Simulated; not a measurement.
# TiPbO3 (101): surface energy and levels, part 2 of 3

The task, for TiPbO3: cut the (101) surface, relax it and get its surface energy and levels.

DFT PBE, scalar-relativistic, plane waves, PAW. Earlier steps stand in the parts before.

## Step 4: The slab as cut, atoms at the bulk's places

A dipole layer in the vacuum cancels the field that periodic copies would set up if the slab's two faces differ.

The input, input.yaml:

```yaml
crystal:
  lattice:
    - [3.839364578, 0.0, 0.0]
    - [0.0, 6.1301812174, 0.0]
    - [0.0, 0.0, 26.0587812204]
  atoms:
    - { symbol: Pb, position: [0.0, 0.4180796997, 0.287810851] }
    - { symbol: Ti, position: [0.5, 0.8822926154, 0.2945743594] }
    - { symbol: O, position: [0.0, 0.8147714562, 0.3073353858] }
    - { symbol: O, position: [0.5, 0.0109005789, 0.3647648542] }
    - { symbol: O, position: [0.5, 0.4958339651, 0.3676123387] }
    - { symbol: Pb, position: [0.0, 0.810337945, 0.4026697878] }
    - { symbol: Ti, position: [0.5, 0.2745508608, 0.4094332962] }
    - { symbol: O, position: [0.0, 0.2070297015, 0.4221943225] }
    - { symbol: O, position: [0.5, 0.4031588242, 0.4796237909] }
    - { symbol: O, position: [0.5, 0.8880922104, 0.4824712754] }
    - { symbol: Pb, position: [0.0, 0.2025961904, 0.5175287246] }
    - { symbol: Ti, position: [0.5, 0.6668091061, 0.5242922329] }
    - { symbol: O, position: [0.0, 0.5992879469, 0.5370532593] }
    - { symbol: O, position: [0.5, 0.7954170696, 0.5944827277] }
    - { symbol: O, position: [0.5, 0.2803504558, 0.5973302122] }
    - { symbol: Pb, position: [0.0, 0.5948544357, 0.6323876613] }
    - { symbol: Ti, position: [0.5, 0.0590673515, 0.6391511697] }
    - { symbol: O, position: [0.0, 0.9915461922, 0.6519121961] }
    - { symbol: O, position: [0.5, 0.1876753149, 0.7093416644] }
    - { symbol: O, position: [0.5, 0.6726087011, 0.712189149] }
basis:
  ecutwfc: 420
kpoints:
  mp_grid: { grid: [7, 5, 1] }
hamiltonian:
  xc: pbe
scf:
  occupations: { method: gaussian, width: 0.05 }
output:
  forces: true
  eigenvalues: true
  write_density: true
  write_potential: true
  elf: true
  volumetric_format: npy
efield:
  axis: 3
  dipole_correction: true
  ramp_width: 0.04
```

Started as:

```console
dft run input.yaml --threads 4 --pin off --max-ram 9216MiB --backend cpu --events-out ev --progress --plain --runs-dir out
```

Output:

```text
Warning: RAYON_NUM_THREADS=4 ignored (pool sized by the plan → 4); use --threads N
Engine: dft, aarch64-unknown-linux-gnu
Pseudopotentials: kind: paw
Pseudopotential: Pb, paw, valence charge 14, recommended cutoff 420 eV (normal), Pb.paw
Pseudopotential: Ti, paw, valence charge 12, recommended cutoff 420 eV (normal), Ti.paw
Pseudopotential: O, paw, valence charge 6, recommended cutoff 420 eV (normal), O.paw
Functional definition: PBE
  parameter kappa = 0.804
  parameter beta = 0.06672455060314922
  exchange = pbe_x(kappa = kappa, mu = beta*pi^2/3)
  correlation = pbe_c(beta = beta)
Crystal: 20 atoms, lattice volume = 613.319 Å³
Basis set: ecut = 420 eV, 12027 PW (Γ), exchange–correlation on 54×90×360 points (8 copies of the dense FFT grid, shifted against one another)
Bands: 108, of which v1, the nominal top of the filled ones, is band 88 counted from 1 (87 counted from 0)
Symmetry: 2 space group operations
Space group: Pm (ITA 6), of the structure as read, at distance tolerance 8.5e-5 Å
k-points: 12 of 35 (time reversal used)
Non-local potential: Pb, projectors of the file, l = 0: 2, l = 1: 2, l = 2: 2, l = 3: 2
Non-local potential: Ti, projectors of the file, l = 0: 3, l = 1: 2, l = 2: 3, l = 3: 1
Non-local potential: O, projectors of the file, l = 0: 2, l = 1: 2, l = 2: 1
PAW form: soft (Blöchl's): semilocal exchange-correlation on the pseudo side does not see the compensation charge
PAW one-centre angular grid: Pb, 590 points (default); XC on 64 Gauss nodes
PAW one-centre angular grid: Ti, 590 points (default); XC on 64 Gauss nodes
PAW one-centre angular grid: O, 110 points (default); XC on 64 Gauss nodes
Initial density: superposition of atomic densities (neutral atoms: chi_scale 0, normalization atom), corrected by the library's trained network
Initial wavefunctions: pseudopotential atomic-orbital guess
Functional: x = pbe(κ = 0.804, μ = 0.2195149727645171), c = pbe(β = 0.06672455060314922)
SCF iter   1: F=—  HF=-64436.934168 eV  |F-HF|=—  |Δ(HF+E_count)|=         —  Δρ=5.84e-2  dr2=1.82e2  ethr=1.77e-3  p=-0.857 e·Å  D=-2.53e-1 V/Å  ΔV_dip=6.59 eV  dr2_dipole=1.30e2  V_vac-E_F(+/−)=9.51/2.92 eV  ⟨swp⟩=8.1  Hψ=6103  notcnv=0  defer=6
efield: sawtooth ramp at fractional position 0.9800 (placed from the atoms, in the widest stretch of the axis that holds none; the zero of the levels goes with the place), width 0.0400; the density the first Hamiltonian is built on has a dipole p = -0.857 e·Å; the dipole correction subtracts the counter field D = -2.53e-1 V/Å, which shifts the + side's vacuum level by +6.59 eV against the − side's; the planar-averaged density in the ramp window peaks in size at 3.5e-5 e/Å³
preconditioner: auto → LDOS  [metal: Δε(μ)=0.001 eV  Ē_g=11.545 eV  σ=0.050 eV  W_gap=0.01  n_scr=128 (ndim 8)  ℏωp=18.0 eV  f_vac=0.482  D(μ)=18.46/eV (n_scr^D=140)  β→1.0]
SCF iter   2: F=—  HF=-64436.352532 eV  |F-HF|=—  |Δ(HF+E_count)|=   5.82e-1  Δρ=5.39e-2  dr2=4.30e1  ethr=1.77e-3  p=-0.703 e·Å  D=-2.07e-1 V/Å  ΔV_dip=5.40 eV  dr2_dipole=2.54e1  V_vac-E_F(+/−)=9.15/3.75 eV  ⟨swp⟩=2.0  Hψ=1672  notcnv=0  defer=142
SCF iter   3: F=—  HF=-64436.027101 eV  |F-HF|=—  |Δ(HF+E_count)|=   3.25e-1  Δρ=3.38e-2  dr2=2.38e1  ethr=1.77e-3  p=-0.724 e·Å  D=-2.14e-1 V/Å  ΔV_dip=5.56 eV  dr2_dipole=1.31e1  V_vac-E_F(+/−)=9.10/3.53 eV  ⟨swp⟩=2.0  Hψ=1565  notcnv=0  defer=140
SCF iter   4: F=—  HF=-64435.907095 eV  |F-HF|=—  |Δ(HF+E_count)|=   1.20e-1  Δρ=1.39e-2  dr2=3.61e0  ethr=1.77e-3  p=-0.769 e·Å  D=-2.27e-1 V/Å  ΔV_dip=5.91 eV  dr2_dipole=2.63e0  V_vac-E_F(+/−)=9.20/3.29 eV  ⟨swp⟩=2.1  Hψ=1268  notcnv=0  defer=140
SCF iter   5: F=—  HF=-64435.894338 eV  |F-HF|=—  |Δ(HF+E_count)|=   1.28e-2  Δρ=7.37e-3  dr2=1.50e0  ethr=1.77e-3  p=-0.759 e·Å  D=-2.24e-1 V/Å  ΔV_dip=5.83 eV  dr2_dipole=1.08e0  V_vac-E_F(+/−)=9.20/3.36 eV  ⟨swp⟩=2.0  Hψ=1547  notcnv=0  defer=66
SCF iter   6: F=—  HF=-64435.910853 eV  |F-HF|=—  |Δ(HF+E_count)|=   1.65e-2  Δρ=4.12e-3  dr2=2.28e-1  ethr=8.50e-4  p=-0.748 e·Å  D=-2.21e-1 V/Å  ΔV_dip=5.75 eV  dr2_dipole=6.62e-2  V_vac-E_F(+/−)=9.18/3.43 eV  ⟨swp⟩=1.3  Hψ=1144  notcnv=0  defer=126
SCF iter   7: F=—  HF=-64435.918283 eV  |F-HF|=—  |Δ(HF+E_count)|=   7.43e-3  Δρ=1.54e-3  dr2=5.39e-2  ethr=1.29e-4  p=-0.751 e·Å  D=-2.21e-1 V/Å  ΔV_dip=5.77 eV  dr2_dipole=2.40e-2  V_vac-E_F(+/−)=9.20/3.43 eV  ⟨swp⟩=1.8  Hψ=1149  notcnv=0  defer=157
SCF iter   8: F=—  HF=-64435.921838 eV  |F-HF|=—  |Δ(HF+E_count)|=   3.55e-3  Δρ=8.95e-4  dr2=1.06e-2  ethr=3.06e-5  p=-0.753 e·Å  D=-2.22e-1 V/Å  ΔV_dip=5.79 eV  dr2_dipole=3.26e-4  V_vac-E_F(+/−)=9.21/3.42 eV  ⟨swp⟩=1.0  Hψ=1139  notcnv=0  defer=157
SCF iter   9: F=—  HF=-64435.922485 eV  |F-HF|=—  |Δ(HF+E_count)|=   6.47e-4  Δρ=7.84e-4  dr2=8.01e-3  ethr=6.03e-6  p=-0.753 e·Å  D=-2.22e-1 V/Å  ΔV_dip=5.79 eV  dr2_dipole=1.18e-3  V_vac-E_F(+/−)=9.22/3.43 eV  ⟨swp⟩=2.0  Hψ=1248  notcnv=0  defer=157
SCF iter  10: F=—  HF=-64435.922538 eV  |F-HF|=—  |Δ(HF+E_count)|=   5.29e-5  Δρ=3.46e-4  dr2=1.74e-3  ethr=4.55e-6  p=-0.753 e·Å  D=-2.22e-1 V/Å  ΔV_dip=5.79 eV  dr2_dipole=1.34e-4  V_vac-E_F(+/−)=9.22/3.44 eV  ⟨swp⟩=1.0  Hψ=1139  notcnv=0  defer=157
SCF iter  11: F=—  HF=-64435.922693 eV  |F-HF|=—  |Δ(HF+E_count)|=   1.56e-4  Δρ=4.24e-4  dr2=1.31e-3  ethr=9.88e-7  p=-0.752 e·Å  D=-2.22e-1 V/Å  ΔV_dip=5.78 eV  dr2_dipole=3.34e-4  V_vac-E_F(+/−)=9.23/3.44 eV  ⟨swp⟩=2.0  Hψ=1240  notcnv=0  defer=157
SCF iter  12: F=—  HF=-64435.922656 eV  |F-HF|=—  |Δ(HF+E_count)|=   3.74e-5  Δρ=1.42e-4  dr2=6.13e-4  ethr=7.46e-7  p=-0.752 e·Å  D=-2.22e-1 V/Å  ΔV_dip=5.78 eV  dr2_dipole=3.45e-4  V_vac-E_F(+/−)=9.23/3.44 eV  ⟨swp⟩=1.0  Hψ=1139  notcnv=0  defer=157
SCF iter  13: F=—  HF=-64435.922644 eV  |F-HF|=—  |Δ(HF+E_count)|=   1.16e-5  Δρ=8.96e-5  dr2=7.61e-5  ethr=3.48e-7  p=-0.752 e·Å  D=-2.22e-1 V/Å  ΔV_dip=5.78 eV  dr2_dipole=7.97e-11  V_vac-E_F(+/−)=9.23/3.44 eV  ⟨swp⟩=1.2  Hψ=1171  notcnv=0  defer=157
SCF iter  14: F=—  HF=-64435.922386 eV  |F-HF|=—  |Δ(HF+E_count)|=   2.58e-4  Δρ=4.90e-5  dr2=2.60e-5  ethr=4.32e-8  p=-0.752 e·Å  D=-2.22e-1 V/Å  ΔV_dip=5.78 eV  dr2_dipole=1.49e-6  V_vac-E_F(+/−)=9.23/3.44 eV  ⟨swp⟩=2.0  Hψ=1663  notcnv=0  defer=157
SCF iter  15: F=—  HF=-64435.922394 eV  |F-HF|=—  |Δ(HF+E_count)|=   8.12e-6  Δρ=2.94e-5  dr2=7.74e-6  ethr=1.48e-8  p=-0.752 e·Å  D=-2.22e-1 V/Å  ΔV_dip=5.78 eV  dr2_dipole=1.38e-7  V_vac-E_F(+/−)=9.22/3.44 eV  ⟨swp⟩=1.8  Hψ=1245  notcnv=0  defer=157
SCF iter  16: F=—  HF=-64435.922401 eV  |F-HF|=—  |Δ(HF+E_count)|=   6.77e-6  Δρ=2.27e-5  dr2=9.40e-6  ethr=4.40e-9  p=-0.752 e·Å  D=-2.22e-1 V/Å  ΔV_dip=5.78 eV  dr2_dipole=3.96e-6  V_vac-E_F(+/−)=9.22/3.44 eV  ⟨swp⟩=2.0  Hψ=1457  notcnv=0  defer=157
SCF iter  17: F=—  HF=-64435.922402 eV  |F-HF|=—  |Δ(HF+E_count)|=   1.33e-6  Δρ=1.13e-5  dr2=2.31e-6  ethr=4.40e-9  p=-0.752 e·Å  D=-2.22e-1 V/Å  ΔV_dip=5.78 eV  dr2_dipole=7.41e-7  V_vac-E_F(+/−)=9.22/3.44 eV  ⟨swp⟩=2.0  Hψ=1279  notcnv=0  defer=157
SCF iter  18: F=—  HF=-64435.922403 eV  |F-HF|=—  |Δ(HF+E_count)|=   6.58e-7  Δρ=3.89e-6  dr2=1.84e-7  ethr=1.31e-9  p=-0.752 e·Å  D=-2.22e-1 V/Å  ΔV_dip=5.78 eV  dr2_dipole=6.10e-9  V_vac-E_F(+/−)=9.22/3.44 eV  ⟨swp⟩=1.9  Hψ=1300  notcnv=0  defer=157
SCF iter  19: F=-64435.922403 eV  HF=-64435.922403 eV  |F-HF|=9.45e-8  |Δ(HF+E_count)|=   2.53e-7  Δρ=2.32e-6  dr2=6.56e-8  ethr=5.68e-11  p=-0.752 e·Å  D=-2.22e-1 V/Å  ΔV_dip=5.78 eV  dr2_dipole=4.44e-9  V_vac-E_F(+/−)=9.22/3.44 eV  ⟨swp⟩=20.8  Hψ=11448  notcnv=0
SCF 1 converged in 19 iterations: F = -64435.922403 eV  dr2 = 6.56e-8
WARN: The output density's exchange-correlation potential varies sharply where the density is thin. Do not read a vacuum level from v_tot or v_xc, or from such a field of the output density. On a cell that repeats whose density bears no net charge and no dipole along the vacuum's axis use v_es (v_loc + v_h of the components); under efield.dipole_correction with no amplitude use v_es + v_field, which holds any external_charges[].barrier, or the levels of the report's work_function block, which leave it out; under a non-zero efield.amplitude the vacuum is tilted and has no level; on a cell that repeats and bears such a dipole with no correction it is tilted too, and efield.dipole_correction with no amplitude gives each side of its ramp a level where efield: is served; in a cell that repeats whose density bears a net charge (total_charge, or a fill off its count) it is curved and has none; of a slab under crystal.periodic whose density bears no net charge use v_es, which has a level on each side, short of where the two are joined; of another it falls or rises all the way out and has none; of a slab beside external_charges read slab_vacuum_level instead, which it has where they leave it neutral. The grid or the basis barely resolves most such structure, and the values can differ between equally converged runs; as a rule a tighter scf.convergence.dr2_threshold does not remove it. Where the density itself ripples (under the LDA too) a higher basis.ecutwfc lessens it. The files hold the spikes' plane waves up to the density's cutoff. Files: v_tot_of_output_density and the like, and their columns of v_z.tsv (output.write_potential); v_xc_of_output_density and the like, and their columns of v_comp_z.tsv (output.write_potential_components). Measured: with its Gaussian average of σ = 0.25 Å subtracted twice, the exchange-correlation potential is over 0.1 eV at 112 of the grid points where the equally averaged density (valence and model cores) is under 1e-3 e/Å³, and 0.329 eV at the most among them, at an averaged density of 8.7e-4 e/Å³. The input density's (outcome.potential() and, of a run that writes arrays, v_tot and v_xc) is over 0.1 eV, so measured, at 505 points of its own thin density, 0.327 eV at the most. See output.write_potential in the manual, Limitations
SCF converged after 19 iterations
Free energy (F): -64435.922403 eV
Harris-Foulkes:  -64435.922403 eV  (|F-HF|=9.45e-8)
Internal energy: -64435.893437 eV  (E = F + TS)
E sigma→0 (E₀):  -64435.907920 eV
Entropy (-TS):   -0.028966 eV (-1.448 meV/atom)
Fermi energy:    0.916020 eV
Dipole field:    D = -0.221848 V/Å  (p = -0.751935 e·Å, saw-weighted, corrected)
Work function:   Φ+ = 9.2237 eV   Φ− = 3.4426 eV
Levels:          The Fermi level and band energies are counted from a zero that moves with the ramp; work functions are not
--- Per-component energies (eV) ---
  E_band       = -2462.715128
  E_kinetic    = 4307.663135
  E_local      = -162259.888006  (includes V_loc(G=0)·N_el)
  E_nonlocal   = 1997.085125
  E_hartree    = 79030.044070
  E_xc         = -2151.408690
  E_vxc        = -2136.457280  (∫ρ·V_xc dr)
  E_paw        = -47687.948552  (= ΣΔE_a)
  E_vpaw       = -2417.146817  (= ΣTr[D̂ρ^β])
  E_aug_tail   = 0.029542  (compensation charges beyond the density's cutoff)
  E_efield     = 0.083408  (sawtooth field / dipole correction)
  E_vefield    = -14.096051  (∫n·V_field dr)
  E_ewald      = 62328.446531
  E_smearing   = -0.028966  (= −TS)
  E_closure    = 0.000000  (closes the sum)
  Σ components = -64435.922403   (vs F -64435.922403, Δ=0.00e0)
--- Forces (eV/Å), atoms counted from 1 ---
  atom   1  Pb    -0.00000000    -0.31947983    -0.30390555
  atom   2  Ti     0.00000000     0.54763043     2.66183239
  atom   3  O     -0.00000000     0.42594755    -1.54719822
  atom   4  O     -0.00000000    -0.71048282    -1.57486805
  atom   5  O     -0.00000000     0.19134169    -0.33481084
  atom   6  Pb     0.00000000    -0.04453477     0.90649521
  atom   7  Ti     0.00000000     0.17761832     1.28095108
  atom   8  O     -0.00000000    -0.09895823    -0.52822748
  atom   9  O     -0.00000000    -0.28338482    -0.87205506
  atom  10  O     -0.00000000     0.31306375    -0.72445589
  atom  11  Pb     0.00000000     0.00392841     0.89442127
  atom  12  Ti     0.00000000     0.07115412     1.38393010
  atom  13  O     -0.00000000    -0.09042838    -0.47769834
  atom  14  O     -0.00000000    -0.51728727    -1.19480662
  atom  15  O     -0.00000000     0.96673701    -1.11577377
  atom  16  Pb     0.00000000     0.34680290     2.17822613
  atom  17  Ti     0.00000000    -0.06307658     3.35078025
  atom  18  O     -0.00000000     0.07688410    -0.70212504
  atom  19  O     -0.00000000    -0.57570560    -1.92046351
  atom  20  O     -0.00000000    -0.41784494    -1.36020048
  max |Σ_I F_I| component: 7.50e-5 eV/Å
--- Band table (eV; the first three rows and the last of 12) ---
  k-point 0: bands = ["-57.4391", "-56.9987", "-56.3279", "-55.1828", "-33.8425", "-33.7333", "-33.4929", "-33.4539", "-33.2603", "-33.2227", "-32.7923", "-32.5716", "-32.5510", "-31.6718", "-31.4144", "-31.4024", "-18.6924", "-18.1024", "-17.6091", "-17.3381", "-17.1424", "-16.8476", "-16.5431", "-16.5200", "-16.4871", "-16.4607", "-16.4372", "-16.3875", "-16.3676", "-16.0594", "-16.0315", "-16.0171", "-15.9042", "-15.8685", "-15.8402", "-15.6042", "-15.2867", "-15.2646", "-15.2431", "-15.1239", "-15.0981", "-14.5831", "-14.5470", "-14.5046", "-14.4663", "-14.3680", "-14.2880", "-14.0696", "-8.0657", "-7.5245", "-6.8067", "-5.8954", "-4.9940", "-4.5041", "-4.2990", "-4.1706", "-3.8938", "-3.7603", "-3.6049", "-3.3003", "-3.2954", "-3.0734", "-3.0146", "-2.9426", "-2.8329", "-2.7602", "-2.5046", "-2.4868", "-2.2456", "-2.1947", "-2.1008", "-1.9869", "-1.8469", "-1.7542", "-1.5906", "-1.4022", "-1.2973", "-1.2418", "-0.8887", "-0.7996", "-0.7262", "-0.4582", "0.1409", "0.4335", "0.5985", "0.8100", "0.8315", "0.8772", "0.9005", "1.1991", "1.2114", "1.3987", "2.1987", "2.2230", "2.4490", "2.7480", "2.9786", "3.2926", "3.5820", "3.5909", "3.8346", "4.1999", "4.2057", "4.2665", "4.3982", "4.7182", "4.7206", "4.8028"]
[... 3 lines left out ...]
```

It took 60 s on 4 threads of Arm Neoverse V1, shared host; peak memory 1.9 GiB.

Read from this run: work function 9.22 eV (top face), 3.44 eV (bottom face); dipole along +c -0.752 e·Å per cell.

Plane-averaged electrostatic potential energy of an electron across the slab, counted from the Fermi level:

(z (Å), V (eV)): (1.74, 3.44), (2.32, 3.44), (2.61, 3.44), (3.18, 3.44), (3.47, 3.43), (4.05, 3.42), (4.63, 3.37), (4.92, 3.31), (5.50, 3.02), (5.79, 2.70), (6.37, 1.03), (6.95, -5.17), (7.24, -8.05), (7.82, -11.04), (8.11, -8.81), (8.69, 0.56), (8.98, 0.54), (9.55, -4.89), (10.13, -7.84), (10.42, -9.16), (11.00, -9.57), (11.29, -5.03), (11.87, 1.69), (12.45, -3.31), (12.74, -5.70), (13.32, -7.73), (13.61, -9.59), (14.19, -6.13), (14.77, 2.43), (15.06, 1.16), (15.64, -4.19), (15.92, -5.95), (16.50, -8.23), (17.08, -6.61), (17.37, -1.14), (17.95, 4.12), (18.24, 2.38), (18.82, 3.75), (19.11, 6.99), (19.69, 9.01), (20.27, 9.20), (20.56, 9.21), (21.14, 9.22), (21.43, 9.22), (22.01, 9.22), (22.58, 9.22), (22.87, 9.22), (23.45, 9.22), (23.74, 9.22), (24.32, 9.22)

Density in a lattice plane of the grid's cell (edges 6.13 and 26.06 Å, at 0.500 of the third edge), which holds Ti and O.

Ten even steps from '0' (0.00 e/Å³) to '9' (8.13 e/Å³):
```
000000
000000
000000
000000
000000
070060
720000
016007
000020
001133
000000
027000
500400
100009
000000
000000
000000
000000
000000
000000
```
Columns run along the first of these edges and rows up along the second, over one cell in 6 and 20 even steps from the bottom left corner. Atoms in the plane (fractional): Ti at (0.88, 0.29), O at (0.01, 0.36), O at (0.50, 0.37), Ti at (0.27, 0.41), O at (0.40, 0.48), O at (0.89, 0.48), Ti at (0.67, 0.52), O at (0.80, 0.59), O at (0.28, 0.60), Ti at (0.06, 0.64), O at (0.19, 0.71), O at (0.67, 0.71).

ELF in the same plane.

Ten even steps from '0' (0.00) to '9' (0.80):
```
000000
000000
000000
000000
193192
477486
861000
198197
012062
909779
605808
755811
865943
621124
572570
530230
000000
000000
000000
000000
```
Columns run along the first of these edges and rows up along the second, over one cell in 6 and 20 even steps from the bottom left corner. Atoms in the plane (fractional): Ti at (0.88, 0.29), O at (0.01, 0.36), O at (0.50, 0.37), Ti at (0.27, 0.41), O at (0.40, 0.48), O at (0.89, 0.48), Ti at (0.67, 0.52), O at (0.80, 0.59), O at (0.28, 0.60), Ti at (0.06, 0.64), O at (0.19, 0.71), O at (0.67, 0.71).

Both are smooth fields of the valence electrons: close to the nuclei they are not physical.

Outside the cores ELF peaks at 0.90 beside O, off the lines to its neighbours, 0.6 Å from O; 0.86 in the shell around O, 0.6 Å from O; 0.83 outside the outer layer, 1.9 Å from Ti.

(Part 2 of 3 ends here.)
